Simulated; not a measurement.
**Rb2TaCuS4: 65Cu NMR of the central transition**

Cell: a Materials Project structure (computed, not necessarily an observed phase).

```
Rb Ta Cu S
1.0
     0.00000    6.92079   12.16325
     2.80632    0.00000   12.16325
     2.80632    6.92079    0.00000
Rb Ta Cu S
4 2 2 8
Cartesian
  2.8063 6.9208 20.0083
  2.8063 6.9208 4.3182
  1.4032 3.4604 10.3999
  1.4032 3.4604 1.7634
  0.0000 0.0000 0.0000
  1.4032 3.4604 6.0816
  2.8063 6.9208 12.1633
  4.2095 10.3812 18.2449
  2.8523 4.7822 16.9442
  2.8523 9.0593 7.3823
  1.3572 8.2426 10.8626
  1.3572 5.5989 13.4639
  4.2555 8.2426 13.4639
  4.2555 5.5989 10.8626
  2.7603 4.7822 7.3823
  2.7603 9.0593 16.9442
```

Sites (sets of like atoms) are named by element and the number of their first atom in this list.

The numbers come from a DFT calculation (PBE, plane waves and PAW, scalar-relativistic, 420 eV cutoff, Γ-centred 6×6×6 k-points, Fermi–Dirac smearing 0.02 eV).

65Cu has I = 3/2 and Q = -204.0 mb (Pyykkö 2018); at 14.1 T its Larmor frequency is ν₀ = 170.7 MHz. Only the quadrupole interaction is simulated: positions count from each site's isotropic chemical shift, and J coupling is left out, as are shift anisotropy and dipolar coupling, which fast spinning averages.

**Question.** Simulate the second-order pattern (fast magic-angle spinning, Gaussian broadening 0.4 kHz) of site Cu (4 S at 2.35 Å).

**Answer.** The calculation gives C_Q = 4.63 MHz and η = 0.64, so ν_Q = 2.31 MHz and the centre of gravity lies at -20.9 ppm (-3.56 kHz).

(offset (kHz), height): (-8.763, 0), (-8.369, 4), (-7.975, 9), (-7.580, 9), (-7.186, 14), (-6.792, 25), (-6.397, 28), (-6.003, 30), (-5.609, 33), (-5.214, 38), (-4.820, 57), (-4.426, 100), (-4.031, 84), (-3.637, 78), (-3.243, 88), (-2.848, 88), (-2.454, 66), (-2.060, 56), (-1.666, 49), (-1.271, 44), (-0.877, 41), (-0.483, 36), (-0.088, 14), (0.306, 0)

The run took 2.8 min of wall time (2.8 min of CPU time) and 1.7 GiB at its peak, on 1 thread of Intel Xeon Platinum 8488C (Sapphire Rapids) (x86_64; 48 cores open to the job, memory cap 2.5 GiB, no GPU), a shared host with a load of 0.3 a core.
